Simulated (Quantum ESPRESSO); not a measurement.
The system is AgI.

```
I Ag
1.0
     0.00000    3.08450    3.08450
     3.08450    0.00000    3.08450
     3.08450    3.08450    0.00000
I Ag
1 1
Direct
  0.50000 0.50000 0.50000
  0.00000 0.00000 0.00000
```

Measurements of this composition are mostly on another form, of space group No. 229.

Base run:

```yaml
Program: Quantum ESPRESSO 7.5
Functional: PBEsol
Potentials_or_basis: GBRV 1.5 PBEsol
Cutoff: 762 eV
Density_cutoff: 6095 eV
k_mesh: 8 × 8 × 8
Occupations: fermi-dirac, width 0.05 eV
Spin: no spin polarisation
```

Its results: band gap on the k mesh 0.63 eV, indirect (least direct gap 2.12 eV); pressure -3.5 GPa.

Problem. The run is repeated on the same cell with these changes: functional from PBEsol to LDA; potentials or basis from GBRV 1.5 PBEsol to GBRV 1.5 LDA. What comes out?

Solution. Band gap on the k mesh 0.51 eV, indirect (least direct gap 1.98 eV); pressure -5.4 GPa.

Caveats: spin-orbit coupling is left out, which moves the levels of the heavy elements.

Wall-clock times with 2 atoms in the input: LDA band structure, 57 s; PBEsol band structure, 58 s. They ran on 2 MPI ranks of Arm Neoverse V1. The times give a sense of scale, and aren't a controlled comparison. The hosts were shared, so the times are rough.
